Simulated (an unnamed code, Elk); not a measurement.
# CdTe: Kohn–Sham core eigenvalues

```xyz
4
Lattice="3.0653 -3.0946 0.0000 3.0653 3.0946 0.0000 0.0000 0.0000 6.0907" Properties=species:S:1:pos:R:3 pbc="T T T"
Cd    3.0653    1.3800    4.5680
Cd    3.0653   -1.3800    1.5227
Te    3.0653   -1.6472    4.5680
Te    3.0653    1.6472    1.5227
```

Atom numbers follow the list: Cd1, Cd2, Te3, Te4.

Structure from Materials Project entry mp-1066480 (possibly hypothetical), not relaxed further.

Theory: DFT, PBE, all-electron APW+lo, Dirac cores, scalar-relativistic bands (Elk 11.2.3 with local patches).

The runs use a Γ-centred 7×7×5 k mesh, Fermi–Dirac smearing of 0.0272 eV, R·Kmax = 8 on the mean sphere radius, lmax = 10, no spin polarisation; the unnamed code's LAPW agrees with Elk's plain run of this crystal in finding no gap (where the two part, Elk's levels and gaps are left out).

Levels are Kohn–Sham eigenvalues in eV below the Fermi level. Cores are solved by the Dirac equation on point nuclei, without Breit or QED terms; the bands are scalar-relativistic. These are initial-state values: measured binding energies are usually larger (except deep s levels of the heaviest atoms), while splittings and shifts carry over better.

Cd1 (sphere radius 2.60 bohr, 46.51 e inside): 1s 26506.6, 2s 3931.3, 2p1/2 3659.5, 2p3/2 3467.0, 3s 729.94, 3p1/2 621.04, 3p3/2 586.66, 3d3/2 394.01, 3d5/2 387.03, 4s 102.36

Problem. List the core levels of Te3.

Solution. 1s 31601.6, 2s 4840.0, 2p1/2 4534.2, 2p3/2 4259.7, 3s 958.84, 3p1/2 833.15, 3p3/2 781.99, 3d3/2 560.38, 3d5/2 549.69, 4s 158.77, 4p1/2 115.58, 4p3/2 105.87.

Problem. What are the spin–orbit splittings of the core shells of Cd1?

Solution. 2p 192.5 eV, 3p 34.4 eV, 3d 7.0 eV.

Shifts from these values (positive: deeper below the Fermi level) under changes of the run:

```json
{"change": "volume scaled by 0.96", "Cd1 1s (eV)": "+0.06", "Cd1 4s (eV)": "+0.08", "Te3 1s (eV)": "+0.06", "Te3 4p3/2 (eV)": "+0.07"}
{"change": "volume scaled by 0.99", "Cd1 1s (eV)": "+0.01", "Cd1 4s (eV)": "+0.02", "Te3 1s (eV)": "+0.01", "Te3 4p3/2 (eV)": "+0.02"}
{"change": "volume scaled by 1.02", "Cd1 1s (eV)": "-0.03", "Cd1 4s (eV)": "-0.03", "Te3 1s (eV)": "-0.03", "Te3 4p3/2 (eV)": "-0.03"}
{"change": "volume scaled by 1.06", "Cd1 1s (eV)": "-0.08", "Cd1 4s (eV)": "-0.10", "Te3 1s (eV)": "-0.08", "Te3 4p3/2 (eV)": "-0.09"}
{"change": "volume scaled by 0.94", "Cd1 1s (eV)": "+0.10", "Cd1 4s (eV)": "+0.12", "Te3 1s (eV)": "+0.09", "Te3 4p3/2 (eV)": "+0.11"}
{"change": "volume scaled by 0.98", "Cd1 1s (eV)": "+0.03", "Cd1 4s (eV)": "+0.04", "Te3 1s (eV)": "+0.03", "Te3 4p3/2 (eV)": "+0.04"}
{"change": "volume scaled by 1.01", "Cd1 1s (eV)": "-0.01", "Cd1 4s (eV)": "-0.02", "Te3 1s (eV)": "-0.01", "Te3 4p3/2 (eV)": "-0.02"}
{"change": "volume scaled by 1.04", "Cd1 1s (eV)": "-0.05", "Cd1 4s (eV)": "-0.06", "Te3 1s (eV)": "-0.05", "Te3 4p3/2 (eV)": "-0.06"}
```

Wall-clock times with 4 atoms in the input: unnamed code, 1.7 min, on one thread. The unnamed code was a development build.
